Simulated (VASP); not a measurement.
# CdTe (F-43m) in VASP: single point with PBEsol

Aim: the single point of CdTe with PBEsol.

All numbers are computed with VASP 6.6.1; they aren't measurements. Logs are shortened: lines on timing, memory, paths and dates and some standing lists are left out, and cuts for length are marked.

**Experimental background.**

A printed reference work, data compilation reports, for a bulk crystal of CdTe at 0 K: band gap 1.607 eV.

How close the calculation comes is told below.

**1. The cell of the first run**

The structure is cubic, space group F-43m (No. 216). The conventional cell has a = 6.410 Å, b = 6.410 Å, c = 6.410 Å, α = 90.00°, β = 90.00°, γ = 90.00°. Cd (site symmetry -43m) has 4 Te at 2.78 Å within 3.7 Å. Within 3.7 Å of Te (site symmetry -43m) lie 4 Cd at 2.78 Å.

**2. Single point, PBEsol**

INCAR reads:

```
SYSTEM = CdTe
PREC = Accurate
ENCUT = 500
EDIFF = 1E-6
ISMEAR = 0
SIGMA = 0.01
LREAL = .FALSE.
LASPH = .TRUE.
NELM = 120
ALGO = Normal
ISIF = 2
LWAVE = .FALSE.
LCHARG = .FALSE.
GGA = PS
NBANDS = 16
GGA_COMPAT = .FALSE.
```

KPOINTS reads:

```
regular mesh
0
G
  5 5 5
  0 0 0
```

POSCAR reads:

```
CdTe
1.0
    4.5325540000      0.0000000000      0.0000000000
    2.2662770000      3.9253069080      0.0000000000
    2.2662770000      1.3084356360      3.7008148439
Cd Te
1 1
Direct
    0.0000000000      0.0000000000      0.0000000000
    0.2500000000      0.2500000000      0.2500000000
```

Potentials or basis: VASP PAW PBE potentials, release 64 (Cd, Te).

On the command line:

```console
$ cat potpaw_PBE.64/Cd/POTCAR potpaw_PBE.64/Te/POTCAR > POTCAR
$ mpirun -np 1 vasp_std > vasp.out
```

OUTCAR:

```text
SYSTEM = CdTe
   PREC = Accurate
   ENCUT = 500
   EDIFF = 1E-6
   ISMEAR = 0
   LREAL = .FALSE.
   LASPH = .TRUE.
   NELM = 120
   ISIF = 2
   GGA = PS

 ion  position               nearest neighbor table
   1  0.000  0.000  0.000-   2 2.78   2 2.78   2 2.78   2 2.78
   2  0.250  0.250  0.250-   1 2.78   1 2.78   1 2.78   1 2.78

  LATTYP: Found a face centered cubic cell.
 ALAT       =     6.4099993390

  Lattice vectors:

 A1 = (   4.5325540000,   0.0000000000,   0.0000000000)
 A2 = (   2.2662770000,   3.9253069080,   0.0000000000)
 A3 = (   2.2662770000,   1.3084356360,   3.7008148439)

Analysis of symmetry for initial positions (statically):
=====================================================================
 Subroutine PRICEL returns:
 Original cell was already a primitive cell.

 Routine SETGRP: Setting up the symmetry group for a
 face centered cubic supercell.

 Subroutine GETGRP returns: Found 24 space group operations
 (whereof 24 operations were pure point group operations)
 out of a pool of 48 trial point group operations.

The static configuration has the point symmetry T_d .

Analysis of symmetry for dynamics (positions and initial velocities):
=====================================================================
 Subroutine PRICEL returns:
 Original cell was already a primitive cell.

 Routine SETGRP: Setting up the symmetry group for a
 face centered cubic supercell.

 Subroutine GETGRP returns: Found 24 space group operations
 (whereof 24 operations were pure point group operations)
 out of a pool of 48 trial point group operations.

The dynamic configuration has the point symmetry T_d .

 Subroutine INISYM returns: Found 24 space group operations
 (whereof 24 operations are pure point group operations),
 and found     1 'primitive' translations

----------------------------------------------------------------------------------------

                                     Primitive cell

  volume of cell :      65.8437

  direct lattice vectors                    reciprocal lattice vectors
     4.532554000  0.000000000  0.000000000     0.220626164 -0.127378575 -0.090070254
     2.266277000  3.925306908  0.000000000     0.000000000  0.254757150 -0.090070254
     2.266277000  1.308435636  3.700814844     0.000000000  0.000000000  0.270210762

  length of vectors
     4.532554000  4.532554000  4.532554000     0.270210762  0.270210762  0.270210762

  position of ions in fractional coordinates (direct lattice)
     0.000000000  0.000000000  0.000000000
     0.250000000  0.250000000  0.250000000

  ion indices of the primitive-cell ions
   primitive index   ion index
                 1           1
                 2           2

----------------------------------------------------------------------------------------

 KPOINTS: regular mesh

Automatic generation of k-mesh.
 Grid dimensions read from file:
 generate k-points for:    5    5    5

 Generating k-lattice:

  Cartesian coordinates                     Fractional coordinates (reciprocal lattice)
     0.044125233 -0.025475715 -0.018014051     0.200000000  0.000000000  0.000000000
     0.000000000  0.050951430 -0.018014051     0.000000000  0.200000000 -0.000000000
     0.000000000  0.000000000  0.054042152     0.000000000  0.000000000  0.200000000

  Length of vectors
     0.054042152  0.054042152  0.054042152

  Shift w.r.t. Gamma in fractional coordinates (k-lattice)
     0.000000000  0.000000000  0.000000000

 Subroutine IBZKPT returns following result:
 ===========================================

 Found     10 irreducible k-points:

 Following reciprocal coordinates:
            Coordinates               Weight
  0.000000  0.000000  0.000000      1.000000
  0.200000 -0.000000  0.000000      8.000000
  0.400000  0.000000  0.000000      8.000000
  0.200000  0.200000  0.000000      6.000000
  0.400000  0.200000  0.000000     24.000000
 -0.400000  0.200000 -0.000000     24.000000
 -0.200000  0.200000  0.000000     12.000000
  0.400000  0.400000  0.000000      6.000000
 -0.400000  0.400000 -0.000000     12.000000
 -0.400000  0.400000  0.200000     24.000000
   k-points           NKPTS =     10   k-points in BZ     NKDIM =     10   number of bands    NBANDS=     16
   number of dos      NEDOS =    301   number of ions     NIONS =      2
   total plane-waves  NPLWV =  46656
   dimension x,y,z NGX =    36 NGY =   36 NGZ =   36
   dimension x,y,z NGXF=    72 NGYF=   72 NGZF=   72
   ions per type =               1   1
   NGX,Y,Z   is equivalent  to a cutoff of  13.20, 13.20, 13.20 a.u.
   NGXF,Y,Z  is equivalent  to a cutoff of  26.41, 26.41, 26.41 a.u.
 SYSTEM =  CdTe
   PREC   = accura    normal or accurate (medium, high low for compatibility)
   ISTART =      0    job   : 0-new  1-cont  2-samecut
   ICHARG =      2    charge: 1-file 2-atom 10-const
   ISPIN  =      1    spin polarized calculation?
   LNONCOLLINEAR =      F non collinear calculations
   LSORBIT =      F    spin-orbit coupling
   LASPH  =      T    aspherical Exc in radial PAW
   ENCUT  =  500.0 eV  36.75 Ry    6.06 a.u.   8.26  8.26  8.26*2*pi/ulx,y,z
   NELM   =    120;   NELMIN=  2; NELMDL= -5     # of ELM steps
   EDIFF  = 0.1E-05   stopping-criterion for ELM
   LREAL  =      F    real-space projection
[... 7 lines left out ...]
   TEBEG  =    0.0;   TEEND  =   0.0 temperature during run
   PSTRESS=    0.0 pullay stress
   NELECT =      18.0000    total number of electrons
   NUPDOWN=      -1.0000    fix difference up-down
   EMIN   =  10.00;   EMAX   =-10.00  energy-range for DOS
   EFERMI =   0.00;   METHOD = LEGACY
   ISMEAR =     0;   SIGMA  =   0.01  broadening in eV -4-tet -1-fermi 0-gaus
   EFERMI_NEDOS =   21; number of points for ismear=-14 and -15
   IALGO  =     38    algorithm
   IMIX   =      4    mixing-type and parameters
     AMIX     =   0.40;   BMIX     =  1.00
     AMIX_MAG =   1.60;   BMIX_MAG =  1.00
  volume/ion in A,a.u.               =      32.92       222.17
  Fermi-wavevector in a.u.,A,eV,Ry     =   1.062497  2.007828 15.359613  1.128900
  Thomas-Fermi vector in A             =   2.197950
   LORBIT       =      0    0 simple, 1 ext, 2 COOP (PROOUT), +10 PAW based schemes
   GGA     = PS    functional components
   LHFCALC =     F    Hartree Fock is set to
   AEXX    =    0.0000 exact exchange contribution
   IVDW    =     0    specifies the selected vdW correction
   LEPSILON=     F    determine dielectric tensor
   LRPA    =     F    only Hartree local field effects (RPA)
 non-spin polarized calculation
 Gauss-broadening in eV      SIGMA  =   0.01
  energy-cutoff  :      500.00
  volume of cell :       65.84
 maximum number of plane-waves:      1687
 NGX is ok and might be reduce to    36
   NGX = 17   NGY = 17   NGZ = 17

 number of electron      17.9999995 magnetization

 Free energy of the ion-electron system (eV)
  ---------------------------------------------------
  ext. energy  EPLUGINS =         0.00000000
  ---------------------------------------------------
  free energy    TOTEN  =        -5.45390893 eV

  energy without entropy =       -5.45390893  energy(sigma->0) =       -5.45390893

 E-fermi :   2.5958     XC(G=0):  -8.9241

 val. band max:        2.5283010602   @ k =   0.0000   0.0000   0.0000
 cond. band min:       3.2843172313   @ k =   0.0000   0.0000   0.0000
 fundamental gap:      0.7560161712
 Fermi energy:         2.5958474424

 k-point     1 :       0.0000    0.0000    0.0000
  band No.  band energies     occupation
      1      -8.8788      2.00000
      2      -5.8610      2.00000
      3      -5.8610      2.00000
      4      -5.8610      2.00000
      5      -5.5713      2.00000
      6      -5.5713      2.00000
[... 8 lines left out ...]
     15      11.9262      0.00000
     16      11.9262      0.00000

 k-point     2 :       0.2000   -0.0000    0.0000
  band No.  band energies     occupation
      1      -8.7270      2.00000
      2      -5.8327      2.00000
      3      -5.8327      2.00000
      4      -5.7353      2.00000
      5      -5.5728      2.00000
      6      -5.5728      2.00000
[... 8 lines left out ...]
     15      10.8887      0.00000
     16      10.8887      0.00000

 k-point     3 :       0.4000    0.0000    0.0000
  band No.  band energies     occupation
      1      -8.4813      2.00000
      2      -5.7957      2.00000
      3      -5.7957      2.00000
      4      -5.5646      2.00000
      5      -5.5646      2.00000
      6      -5.3222      2.00000
[... 8 lines left out ...]
     15      12.0268      0.00000
     16      12.0268      0.00000

 k-point     4 :       0.2000    0.2000    0.0000
  band No.  band energies     occupation
      1      -8.6772      2.00000
      2      -5.8026      2.00000
      3      -5.8026      2.00000
      4      -5.7445      2.00000
      5      -5.5782      2.00000
      6      -5.5596      2.00000
[... 8 lines left out ...]
     15      12.2623      0.00000
     16      12.2714      0.00000

 k-point     5 :       0.4000    0.2000    0.0000
  band No.  band energies     occupation
      1      -8.4652      2.00000
      2      -5.7739      2.00000
      3      -5.7571      2.00000
      4      -5.6253      2.00000
      5      -5.5530      2.00000
      6      -5.3625      2.00000
[... 8 lines left out ...]
     15      12.6607      0.00000
     16      12.8864      0.00000

 k-point     6 :      -0.4000    0.2000   -0.0000
  band No.  band energies     occupation
      1      -8.3867      2.00000
      2      -5.7683      2.00000
      3      -5.7561      2.00000
      4      -5.5845      2.00000
      5      -5.5674      2.00000
      6      -5.1198      2.00000
[... 8 lines left out ...]
     15      11.7434      0.00000
     16      12.6650      0.00000

 k-point     7 :      -0.2000    0.2000    0.0000
  band No.  band energies     occupation
      1      -8.5449      2.00000
      2      -5.7994      2.00000
      3      -5.7870      2.00000
      4      -5.5915      2.00000
      5      -5.5835      2.00000
      6      -5.4796      2.00000
[... 8 lines left out ...]
     15      12.0975      0.00000
     16      12.7751      0.00000

 k-point     8 :       0.4000    0.4000    0.0000
  band No.  band energies     occupation
      1      -8.3581      2.00000
      2      -5.6972      2.00000
      3      -5.6972      2.00000
      4      -5.6885      2.00000
      5      -5.5406      2.00000
      6      -5.1996      2.00000
[... 8 lines left out ...]
     15      13.1457      0.00000
     16      15.0808      0.00000

 k-point     9 :      -0.4000    0.4000   -0.0000
  band No.  band energies     occupation
      1      -8.3123      2.00000
      2      -5.7277      2.00000
      3      -5.6960      2.00000
      4      -5.6390      2.00000
      5      -5.5507      2.00000
      6      -4.9985      2.00000
[... 8 lines left out ...]
     15      12.5880      0.00000
     16      14.7414      0.00000

 k-point    10 :      -0.4000    0.4000    0.2000
  band No.  band energies     occupation
      1      -8.3412      2.00000
      2      -5.7360      2.00000
      3      -5.7293      2.00000
      4      -5.6133      2.00000
      5      -5.5631      2.00000
      6      -5.0563      2.00000
[... 8 lines left out ...]
     15      12.6468      0.00000
     16      14.6435      0.00000

------------------------ aborting loop because EDIFF is reached ----------------------------------------

  FORCE on cell =-STRESS in cart. coord.  units (eV):
  Direction    XX          YY          ZZ          XY          YZ          ZX
  --------------------------------------------------------------------------------------
  -------------------------------------------------------------------------------------
  Total        0.7917780      0.7917780      0.7917780      0.0000000      0.0000000      0.0000000
  in kB       19.2663757     19.2663757     19.2663758      0.0000000      0.0000000      0.0000000
  external PRESSURE =      19.2663757 kB  Pullay stress =       0.0000000 kB

 VOLUME and BASIS-vectors are now :
 -----------------------------------------------------------------------------
  energy-cutoff  :      500.00
  volume of cell :       65.84
      direct lattice vectors                 reciprocal lattice vectors
     4.532554000  0.000000000  0.000000000     0.220626164 -0.127378575 -0.090070254
     2.266277000  3.925306908  0.000000000     0.000000000  0.254757150 -0.090070254
     2.266277000  1.308435636  3.700814844     0.000000000  0.000000000  0.270210762

 POSITION                                       TOTAL-FORCE (eV/Angst)
 -----------------------------------------------------------------------------------
      0.00000      0.00000      0.00000        -0.000000      0.000000      0.000000
      2.26628      1.30844      0.92520         0.000000     -0.000000     -0.000000
 -----------------------------------------------------------------------------------
    total drift:                                0.000000      0.000000      0.000000

  FREE ENERGIE OF THE ION-ELECTRON SYSTEM (eV)
  ---------------------------------------------------
  free  energy   TOTEN  =        -5.4539089271 eV

  energy  without entropy=       -5.4539089271  energy(sigma->0) =       -5.45390893
```

It took 12 s on 1 thread of Intel Xeon Platinum 8259CL at 2.50GHz (Skylake/Cascade Lake), shared host; peak memory 0.2 GiB.

Results:

| Quantity | Value |
| --- | --- |
| Free energy | -5.4539 eV |
| Pressure | 1.9 GPa |
| Band gap on the k mesh | 0.76 eV, direct |

Caveat: the PAW data sets were made with another functional, which shifts forces and pressure a little; spin-orbit coupling is left out, which moves the levels of the heavy elements.

**3. Comparison with measurements**

Step 2. Measured gap of CdTe: 1.607 eV (0 K; a printed reference work, data compilation). This calculation gives 0.76 eV (-0.85 eV). Spin-orbit coupling on Cd, Te is left out. The value is that of PBEsol, without temperature or zero-point motion. Semilocal functionals fall short of measured gaps as a rule.
